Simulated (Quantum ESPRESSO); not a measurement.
Crystal: AlAs.

```
As Al
1.0
     0.00000    2.83040    2.83040
     2.83040    0.00000    2.83040
     2.83040    2.83040    0.00000
As Al
1 1
Direct
  0.75000 0.75000 0.75000
  0.00000 0.00000 0.00000
```

Base run:

```yaml
Program: Quantum ESPRESSO 7.5
Functional: PBE
Potentials_or_basis: PseudoDojo 0.4.1 SR PBE standard
Cutoff: 1143 eV
Density_cutoff: 4572 eV
k_mesh: 6 × 6 × 6
Occupations: fixed
Spin: no spin polarisation
```

Its results: band gap on the k mesh, mean-field level 1.44 eV, indirect (least direct gap 2.05 eV).

Task: The run is repeated on the same cell with these changes: functional from PBE to LDA; potentials or basis from PseudoDojo 0.4.1 SR PBE standard to PseudoDojo 0.4.1 SR LDA standard; cutoff from 1143 eV to 1088 eV; density cutoff from 4572 eV to 4354 eV. What comes out?

Result: Band gap on the k mesh, mean-field level 1.35 eV, indirect (least direct gap 1.84 eV).

A k mesh can miss the band edges.

Wall times with 2 atoms in the input: LDA single point, 80 s; PBE single point, 83 s. They ran on one thread of Arm Neoverse V2. This isn't a like-for-like benchmark. The hosts were shared with other jobs, which can slow a run.
